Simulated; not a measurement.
**Run, Li₂HfF₆**

Input file of the program:

```yaml
crystal:
  lattice:
    - [2.518155, 4.36157, 0.0]
    - [-2.518155, 4.36157, 0.0]
    - [0.0, 0.0, 4.702332]
  atoms:
    - { symbol: Hf, position: [0.0, 0.0, 0.0] }
    - { symbol: Li, position: [0.3333, 0.3334, 0.5] }
    - { symbol: Li, position: [0.6667, 0.6666, 0.5] }
    - { symbol: F, position: [0.0, 0.3278, 0.2554] }
    - { symbol: F, position: [0.6722, 0.0, 0.2554] }
    - { symbol: F, position: [0.3278, 0.6722, 0.2554] }
    - { symbol: F, position: [0.6722, 0.3278, 0.7446] }
    - { symbol: F, position: [0.3278, 0.0, 0.7446] }
    - { symbol: F, position: [0.0, 0.6722, 0.7446] }
  symmetry: { tolerance: 0.0003 }
kpoints:
  mp_grid: { grid: [6, 6, 6], shift: [0, 0, 0] }
  band_path:
    path:
      - [0.0, 0.0, 0.0]
      - [0.49999995, 0.50000002, 0.0]
      - [0.3333333, 0.66666674, 0.0]
      - [0.0, 0.0, 0.0]
      - [0.0, 0.0, 0.5]
      - [0.49999995, 0.50000002, 0.5]
      - [0.3333333, 0.66666674, 0.5]
      - [0.0, 0.0, 0.5]
      - [0.49999995, 0.50000002, 0.5]
      - [0.49999995, 0.50000002, 0.0]
      - [0.3333333, 0.66666674, 0.5]
    npoints: 6
magnetization:
  spin_polarized: false
scf:
  occupations: { method: fermi_dirac }
  lower_state_search: "off"
  max_iter: 200
hamiltonian:
  pseudopotentials: { kind: paw }
  xc: pbe
basis:
  ecutwfc: 420
  fft_grid_basis: typed
output:
  forces: true
  stress: true
  eigenvalues: true
  bader: true
  populations: true
  elf: true
  write_potential: true
  volumetric_format: npy
  dos:
    e_range: [-12, 8]
    de: 0.05
    projected: { site_lists: { F: [F], Hf: [Hf], Li: [Li] } }
checkpoint:
  read: saved_state
```

The run starts from an earlier solution of this cell. 

Parts of the output:

```
Warning: the atoms were moved onto the symmetric positions of the space group found under crystal.symmetry.tolerance 3.0e-4 (fractional; no operation is sought that the atoms, as they stand in a round, miss by more than twice it, and no atom is moved by as much as it), and the run uses the moved positions.
Pseudopotentials: kind: paw
Pseudopotential: Hf, paw, valence charge 26, recommended cutoff 420 eV (normal), Hf.paw
Pseudopotential: Li, paw, valence charge 3, recommended cutoff 420 eV (normal), Li.paw
Pseudopotential: F, paw, valence charge 7, recommended cutoff 420 eV (normal), F.paw
Functional definition: PBE
  exchange = pbe_x(kappa = kappa, mu = beta*pi^2/3)
  correlation = pbe_c(beta = beta)
Crystal: 9 atoms, lattice volume = 103.292 Å³
Basis set: ecut = 420 eV, 2085 PW (Γ), exchange–correlation on 72×72×64 points (8 copies of the dense FFT grid, shifted against one another)
Bands: 46, of which v1, the nominal top of the filled ones, is band 37 counted from 1 (36 counted from 0)
Symmetry: 12 space group operations
Space group: P-31m (ITA 162), of the structure as read, at distance tolerance 1.4e-3 Å
k-points: 34 of 216
Initial density: read from a saved state, or passed on in memory by an earlier SCF of this step, an earlier step, the calling program or the single point that the run made first
Functional: x = pbe(κ = 0.804, μ = 0.2195), c = pbe(β = 0.0667)
SCF iter   1: F=—  Δρ=7.91e-4  dr2=8.19e-4
SCF iter   2: F=—  Δρ=3.68e-4  dr2=1.87e-4
SCF iter   3: F=—  Δρ=1.18e-4  dr2=2.25e-5
SCF iter   4: F=—  Δρ=7.38e-5  dr2=6.02e-6
SCF iter   5: F=—  Δρ=5.93e-5  dr2=2.21e-6
SCF iter   6: F=-20995.2215 eV  Δρ=7.80e-6  dr2=6.48e-8
Free energy (F): -20995.2215 eV
Harris-Foulkes:  -20995.2215 eV  (|F-HF|=1.22e-7)
Internal energy: -20995.2215 eV  (E = F + TS)
E sigma→0 (E₀):  -20995.2215 eV
Fermi energy:    6.3835 eV
--- Per-component energies (eV) ---
  E_band       = -655.2042
  E_kinetic    = 1698.8939
  E_local      = -10923.2722  (includes V_loc(G=0)·N_el)
  E_nonlocal   = -868.8911
  E_hartree    = 4669.4283
  E_xc         = -799.3712
  E_vxc        = -906.0353  (∫ρ·V_xc dr)
  E_paw        = -8171.6513  (= ΣΔE_a)
  E_vpaw       = 1005.2383  (= ΣTr[D̂ρ^β])
  E_aug_tail   = 0.0126  (compensation charges beyond the density's cutoff)
  E_ewald      = -6600.3705
  E_smearing   =  0.0000  (= −TS)
--- Stress (GPa, compression-positive) ---
       -1.0744       0.0000       0.0000
        0.0000      -1.0744       0.0000
        0.0000       0.0000      -1.3696
  P = ⅓ Tr σ = -1.1728 GPa (-11.728 kbar)
--- Bader charges: 9 sites ---
  site symbol  charge [e]  shift [e]
     0     Hf      2.8514     0.0061
     1     Li      0.9162     0.0007
     2     Li      0.9162     0.0007
     3      F     -0.7807     0.0013
     4      F     -0.7806     0.0013
     5      F     -0.7806     0.0013
     6      F     -0.7806     0.0013
     7      F     -0.7806     0.0013
     8      F     -0.7807     0.0013
```

Absolute energies hang on the potentials; compare differences alone.

Origin: a database entry at a rescaled volume.

Time and hardware: the run behind this (9 atoms in its input) took 37 s on one thread (processor not recorded). The program was a development build.
